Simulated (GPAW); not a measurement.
Write an ASE script for GPAW 26.7.0 that does the following.

```yaml
Task: dielectric tensor
Functional: PBE
Potentials_or_basis: GPAW PAW data sets (gpaw-data 1.2.1)
Cutoff: 650 eV
Basis: pw
k_mesh: 5 × 5 × 4
Occupations: fermi-dirac, width 0.001 eV
Spin: no spin polarisation
Response_ecut: 80 eV
Maxiter: 150
Response_k_mesh: 6 × 6 × 5
Response_bands: 60
Kernels: "[\"RPA\"]"
Coarser_k_mesh: 6 × 6 × 5
```

Crystal: PbO (Litharge).

```
CELL_PARAMETERS angstrom
4.04251 0.00000 0.00000
0.00000 4.04251 0.00000
0.00000 0.00000 5.07593
ATOMIC_POSITIONS crystal
Pb 0.50000 0.00000 0.76000
Pb 0.00000 0.50000 0.24000
O 0.50000 0.50000 0.00000
O 0.00000 0.00000 0.00000
```

These files were run (other wordings do the same):

run.py

```python
import numpy as np
from ase import Atoms
from ase.dft.bandgap import bandgap
from ase.io import write
from gpaw import GPAW, PW
from gpaw.response.df import DielectricFunction

atoms = Atoms(['Pb', 'Pb', 'O', 'O'],
              cell=[[4.0425060212, 0.0, 0.0],
                    [0.0, 4.0425060212, 0.0],
                    [0.0, 0.0, 5.0759286131]],
              scaled_positions=[[0.5, 0.0, 0.76],
                                [0.0, 0.5, 0.24],
                                [0.5, 0.5, 0.0],
                                [0.0, 0.0, 0.0]],
              pbc=True)

calc = GPAW(mode=PW(650),
            xc='PBE',
            kpts={'size': (5, 5, 4), 'gamma': True},
            occupations={'name': 'fermi-dirac', 'width': 0.001},
            nbands=33,
            convergence={'density': 1e-06},
            maxiter=150,
            txt='gpaw.txt')
atoms.calc = calc
energy = atoms.get_potential_energy()
calc.write('gs.gpw')
write('result.traj', atoms)
print(f'Energy: {energy:.6f} eV')
print('Fermi level:', round(calc.get_fermi_level(), 4), 'eV')
print(f'Gap: {bandgap(calc)[0]:.4f} eV, direct: {bandgap(calc, direct=True)[0]:.4f} eV')

for size in [(6, 6, 5)]:
    name = 'x'.join(str(n) for n in size)
    dense = calc.fixed_density(kpts={'size': size, 'gamma': True},
                               nbands=66, convergence={'bands': 60, 'eigenstates': 1e-7},
                               update_fermi_level=True, txt=f'dense-{name}.txt')
    dense.write(f'{name}.gpw', mode='all')
    df = DielectricFunction(f'{name}.gpw', frequencies=np.array([0.0]), hilbert=False, eta=0.001,
                            ecut=80, nbands=60, intraband=False, txt=f'df-{name}.txt')
    for xc in ['RPA']:
        for direction in ['x', 'y', 'z', [0, 1, 1], [1, 0, 1], [1, 1, 0]]:
            e0, e = df.get_macroscopic_dielectric_constant(xc=xc, direction=direction)
            print(f'{name} {xc} {direction}: {e0:.4f} without, {e:.4f} with local fields')
```

Potentials or basis: GPAW PAW data sets (gpaw-data 1.2.1), pw.

Command:

```sh
$ OMP_NUM_THREADS=1 python run.py
```

It gave:

- Band gap on the k mesh: 1.64 eV, indirect (least direct gap 2.32 eV)
- Electronic dielectric tensor (diagonal): 6.45, 6.45, 5.83

Caveat: the long-wavelength limit can be off by a per cent or two; spin-orbit coupling is left out, which as a rule narrows the gap of such compounds by several tenths of an eV; an odd mesh through Γ misses points on the zone boundary, where band edges often lie.

Wall time 3.4 min on 1 thread of Arm Neoverse V1, with other jobs on the host, peak memory 0.48 GiB.
